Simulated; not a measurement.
**YOF films: biaxial stress and wafer bow**

Plane-wave DFT, PBEsol, scalar-relativistic PAW potentials, cutoff 420 eV, no spin-orbit coupling; no spin polarisation. YOF in space group P4/nmm, which needn't be the usual phase of this composition, strained equally along a and b of the conventional cell, with c and the atoms relaxed within the symmetry (a film with c along the normal). Stress is the in-plane mean, tension positive.

| strain (%) | stress (GPa) | E − E(0) (meV/atom) |
| --- | --- | --- |
| -3.0 | -10.42 | 24.6 |
| -2.0 | -6.75 | 10.7 |
| -1.0 | -3.27 | 2.6 |
| +0.0 | 0.01 | 0.0 |
| +1.0 | 3.09 | 2.5 |
| +2.0 | 6.00 | 10.1 |
| +3.0 | ? | 22.3 |

Q: Fit the stress, get the biaxial modulus and predict the missing row.

A: A parabola through the given rows is σ = 0.01 + 3.186 ε -0.0964 ε² GPa (ε in %), so M = dσ/dε = 319 GPa at zero. It predicts 8.70 GPa at +3.0 %; the run gave 8.73 GPa. The miss is 0.03 GPa, so the fit holds even one step beyond its range. The negative square term means that the film is stiffer in compression than in tension. The energies check it: E/V = Mε² at small strain, and a cubic fit with V = 13.12 Å³/atom gives M = 319 GPa, in agreement.

Q: How much does a 20 nm film at -0.3 % strain bow a 300 mm Si(001) wafer 775 μm thick?

A: The fit, without its small constant, gives σ = -0.96 GPa. Stoney's formula, κ = 6σt_f/(M_s t_s²) with M_s = 180.5 GPa for Si(001) (literature), gives |κ| = 1.06×10⁻³ m⁻¹ and a bow κr²/2 = 12.0 μm at r = 150 mm, with the film side convex (compression pushes the centre up). This assumes a single-crystal or fully textured, unrelaxed film at 0 K.

Cost: about 2.6 core-minutes for the runs cited, on Intel Xeon Processor @ 2.70GHz (shared hosts).